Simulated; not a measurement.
## SrC₂: how the free axis answers a strain

SrC₂, I4/mmm, a = 4.101 Å, c = 6.806 Å. The structure is a COD entry; whether it is the stable form wasn't checked. The program: r2SCAN, PAW, 500 eV, Γ-centred 8×8×4 mesh on 6 atoms, Gaussian smearing 0.02 eV; no spin polarisation. Series: uniaxial strain along a, with b, c and atoms relaxed; x is the strain in per cent. y is the change of c in per cent of 6.806 Å.

| x (%) | y (%) |
| --- | --- |
| -6.0 | ? |
| -4.0 | 0.18 |
| -2.0 | 0.10 |
| 0.0 | 0.00 |
| 2.0 | -0.13 |
| 4.0 | -0.28 |
| 6.0 | -0.45 |

**Question.** Fit y = c1 x + c2 x² to the other rows, say what c1 measures, and predict the missing y.

**Answer.** Least squares on the rows shown. y = −0.05719 x − 0.003025 x². So −c1 = 0.057 is Poisson's ratio for this pair of axes. Along b the same runs (not shown) give 0.33. At x = -6.0 the fit asked for gives 0.23 %. The run gave 0.22 %, so the fit is 0.01 % too high, a small miss on the scale of the series.

Time and hardware: 14 of the runs behind this (inputs of 6 atoms) took 17 s to 3.7 min of wall time each (median 67 s), on one thread of Arm Neoverse V1. The hosts were shared, so the times are rough. The program was a development build.
